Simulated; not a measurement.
## Single run: TiPbO$_{3}$

Launch command:

```bash
dft run input.yaml --threads 1 --pin off --max-ram 2560MiB --backend cpu --events-out ev --progress --plain --runs-dir out
```

Input:

```yaml
crystal:
  lattice:
    - [3.94035273, 0.0, 4.19369865]
    - [0.0, 3.94035273, 0.0]
    - [3.94035273, 0.0, -4.19369865]
  atoms:
    - { symbol: Pb, position: [0.0, 0.0, 0.0] }
    - { symbol: Pb, position: [0.5, 0.0, 0.5] }
    - { symbol: Ti, position: [0.0191, 0.5, 0.4809] }
    - { symbol: Ti, position: [0.5191, 0.5, 0.9809] }
    - { symbol: O, position: [0.3065, 0.5, 0.1935] }
    - { symbol: O, position: [0.8065, 0.5, 0.6935] }
    - { symbol: O, position: [0.0575, 0.0, 0.4425] }
    - { symbol: O, position: [0.5575, 0.0, 0.9425] }
    - { symbol: O, position: [0.3075, 0.5, 0.6925] }
    - { symbol: O, position: [0.8075, 0.5, 0.1925] }
  symmetry: { tolerance: 0.0003 }
kpoints:
  mp_grid: { grid: [3, 5, 3], shift: [0.5, 0.5, 0.5] }
magnetization:
  spin_polarized: false
scf:
  occupations: { method: gaussian, width: 0.1573 }
hamiltonian:
  pseudopotentials: { kind: paw }
  xc: pbe
  hubbard:
    projectors: all-electron-ortho-atomic
    sites:
      - { species: Ti, l: d, u_eff: 6.57 }
      - { species: O, l: p, u_eff: 5.55 }
basis:
  ecutwfc: 420
output:
  forces: true
  stress: true
  eigenvalues: true
```

Origin of the cell: a database entry, scaled a little.

Output (shortened):

```
SCF iter   1: F=—  HF=-32200.268527 eV  Δρ=9.77e-2  dr2=1.41e1
SCF iter   2: F=—  HF=-32200.164794 eV  Δρ=3.99e-2  dr2=1.40e0  defer=32
SCF iter   3: F=—  HF=-32200.598391 eV  Δρ=2.14e-2  dr2=6.74e-1  defer=35
SCF iter   4: F=—  HF=-32200.666585 eV  Δρ=6.34e-3  dr2=4.30e-2  defer=35
SCF iter   5: F=—  HF=-32200.675780 eV  Δρ=3.29e-3  dr2=1.10e-2  defer=29
SCF iter   6: F=—  HF=-32200.676899 eV  Δρ=9.36e-4  dr2=8.78e-4  defer=29
SCF iter   7: F=—  HF=-32200.677016 eV  Δρ=2.76e-4  dr2=7.84e-5  defer=29
SCF iter   8: F=—  HF=-32200.677069 eV  Δρ=6.84e-5  dr2=6.27e-6  defer=29
SCF iter   9: F=—  HF=-32200.677073 eV  Δρ=1.93e-5  dr2=4.65e-7  defer=29
SCF iter  10: F=—  HF=-32200.677073 eV  Δρ=1.01e-5  dr2=1.11e-7
SCF iter  11: F=-32200.677073 eV  HF=-32200.677073 eV  Δρ=6.45e-6  dr2=4.66e-8
SCF 1 converged in 11 iterations: F = -32200.677073 eV  dr2 = 4.66e-8
SCF converged after 11 iterations
Free energy (F): -32200.677073 eV
Harris-Foulkes:  -32200.677073 eV  (|F-HF|=3.26e-8)
Internal energy: -32200.677073 eV  (E = F + TS)
E sigma→0 (E₀):  -32200.677073 eV
Fermi energy:    10.767419 eV
--- Per-component energies (eV) ---
  E_band       = -450.404625
  E_kinetic    = 2172.925856
  E_local      = -5459.766560  (includes V_loc(G=0)·N_el)
  E_nonlocal   = 987.700803
  E_hartree    = 2091.456771
  E_xc         = -1086.492817
  E_vxc        = -1082.439154  (∫ρ·V_xc dr)
  E_hubbard    = 21.997772  (on-site DFT+U / exact-exchange correction)
  E_vhub       = -53.115000  (the Hubbard potential's part of the band-sum identity)
  E_paw        = -23839.274615  (= ΣΔE_a)
  E_vpaw       = -1198.638765  (= ΣTr[D̂ρ^β])
  E_aug_tail   = 0.015421  (compensation charges beyond the density's cutoff)
  E_ewald      = -7089.239703
  E_smearing   = -0.000000  (= −TS)
  Σ components = -32200.677073   (vs F -32200.677073, Δ=0.00e0)
--- Forces (eV/Å), atoms counted from 1 ---
  atom   1  Pb    -0.000000     0.000000    -0.173104
  atom   2  Pb    -0.000000     0.000000    -0.173104
  atom   3  Ti     0.000000    -0.000000     0.938841
  atom   4  Ti     0.000000    -0.000000     0.938841
  atom   5  O      0.000000     0.000000    -0.817680
  atom   6  O      0.000000     0.000000    -0.817680
  atom   7  O      0.000000     0.000000     0.026305
  atom   8  O      0.000000     0.000000     0.026305
  atom   9  O      0.000000     0.000000     0.025709
  atom  10  O      0.000000     0.000000     0.025709
  max |Σ_I F_I| component: 1.43e-4 eV/Å
--- Stress (GPa, compression-positive) ---
        1.312961       0.000000       0.000000
        0.000000       1.260752       0.000000
        0.000000       0.000000       4.635660
  P = ⅓ Tr σ = 2.4031 GPa (24.031 kbar)
Occupation matrices written to <dir>
```

Caveats: no spin-orbit coupling, though heavy elements are present; wide smearing.

It ran for 13 s on 1 thread of Intel(R) Xeon(R) Platinum 8488C (Sapphire Rapids), with other jobs on the host, peak memory 0.55 GiB, from the program's own first density.
